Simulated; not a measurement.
# A series in volume scale on LiPt

All results are calculated. Periodic Kohn-Sham DFT of a crystal at fixed atoms, scaled to volume_scale times the given cell; pressure positive in compression, energy less spherical unpolarised free atoms, largest_vzz the field gradient of largest size among the nuclei.

The cell before it is scaled or strained (space group P-6m2, No. 187):
```
cell vectors (Å)
   2.7463     0.0000     0.0000
  -1.3731     2.3783     0.0000
   0.0000     0.0000     4.1705
atoms (fractions of the cell vectors)
Li  0.00000  0.00000  0.50000
Pt  0.66667  0.33333  0.00000
```

Settings of every row: method frozen-core PAW; functional PBE; relativity scalar; k mesh 14x14x8; filling fermi-dirac; smearing width 0.03 eV; wave cutoff 420 eV; paw set soft_2.

Atom start moment: 0 on all atoms.

Limits: field gradient without spin-orbit coupling on heavy atoms; no gap: field gradients move with the k mesh; no spin-orbit coupling on heavy atoms; the cell comes from a prototype or a list of computed structures and needn't be the stable phase.

```
row  volume scale  V (Å³/atom)  pressure (GPa)  largest V_zz (1e21 V/m^2)
  1          0.95       12.939          10.369                     28.695
  2         0.975       13.279            6.13                     26.193
  3             1        13.62               ?                          ?
  4         1.025        13.96           -0.68                     21.583
  5          1.05       14.301          -3.395                     19.494
```

Question: what pressure should row 3 give?

Worked fit of pressure. Take u = (V_r/V)^(2/3) − 1 with V_r = 13.62 Å³ an atom, which is twice the finite (Eulerian) strain; such expansions in the strain, on which the Birch-Murnaghan equation of state is built, carry the rest volume and the bulk modulus. The shown rows have u = 0.03479, 0.01705, -0.0163, -0.032. Least squares give pressure = 2.4643 + 204.129 × u + 660.77 × u² GPa; a straight line predicts inner rows, each left out in turn, worse (root mean square 0.43 against 0.018 GPa). The rows lie off it by 0.003, -0.007, 0.007, -0.004 (root mean square 0.0055 GPa). The pressure vanishes at u = -0.0126, or V = 13.88 Å³ an atom, and there the bulk modulus at fixed shape and fractions is B = −V dP/dV = (2/3)(1 + u) dP/du = 123 GPa. Letting shape and atoms relax would as a rule lower it, by much in layered, chain or molecular crystals. The withheld row has u = 0, so the fit gives 2.4643 + 204.129 × (0) + 660.77 × (0)² = 2.464 GPa.

The calculation gave 2.473 GPa. The fit lies 0.009 GPa (0.065 % of the column's range) below it; its largest miss of a shown row is 0.007 GPa.

The other values of row 3: largest V_zz 23.819 1e21 V/m^2.

Timing: 5 timed runs behind this (inputs of 2 atoms) took 3.2 to 14 s of wall time each (median 4.2 s), on one thread of Intel Xeon 6975P-C (Granite Rapids). Launch command: `dft run input.yaml --threads 1 --pin off --max-ram 2048MiB --backend cpu --events-out ev --progress --plain --runs-dir out`. The hosts were shared, so the times are rough. The program was a development build.
